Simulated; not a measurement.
Relaxed bulk YGa2:

Space group P6/mmm (No. 191). a = 4.217 Å, b = 4.217 Å, c = 4.116 Å, α = 90.00°, β = 90.00°, γ = 120.00°
```tsv
atom	site	symmetry	x	y	z
Y	1a	6/mmm	0.0000	0.0000	0.0000
Ga	2d	-6m2	0.3333	0.6667	0.5000
```

Miller indices refer to the conventional cell of P6/mmm (No. 191), a = 4.217 Å, b = 4.217 Å, c = 4.116 Å, α = 90.00°, β = 90.00°, γ = 120.00°.

Consider the (001) slab of 6 planes, 10.3 Å thick with 15 Å of vacuum as cut; outer planes Y (top) and Ga (bottom), all atoms relaxed.

The calculation used an electronic-structure code, DFT PBE, scalar-relativistic, plane waves, PAW. Settings: cutoff 420 eV, Γ-centred mesh 9×9×1 on the computed 9-atom cell, Gaussian smearing of 0.10 eV; no spin polarisation. The cell repeats along c with a dipole correction in the vacuum.

The work function read from the bulk's Fermi level differs by 0.28 eV, so the slab's middle doesn't match the bulk reference (too thin, or relaxed to another structure or magnetic state).

(1) Predict the surface energy (mean of both faces).

(2) Predict the work function.

(3) Estimate the dipole of the slab along +c, per cell.

(4) The top two planes lie 2.058 Å apart in the bulk. How does relaxation change this?

In some of the runs charge leaks into the vacuum, so their work functions can be off.

Results:

(1) 1.41 J/m².

(2) 3.32 eV (top), 4.05 eV (bottom).

(3) 0.06 e·Å.

(4) The spacing becomes 1.781 Å (-13.5 %).

Wall time of the runs, where recorded: PBE single point (2 runs, 3 to 9 atoms), 3.2 to 21 s each; PBE cell relaxation (3 atoms), 25 s; PBE relaxation (9 atoms), 1.8 min. They ran on one thread of Intel Xeon Platinum 8488C (Sapphire Rapids). This isn't a like-for-like benchmark. The hosts were shared, and the program was a development build.
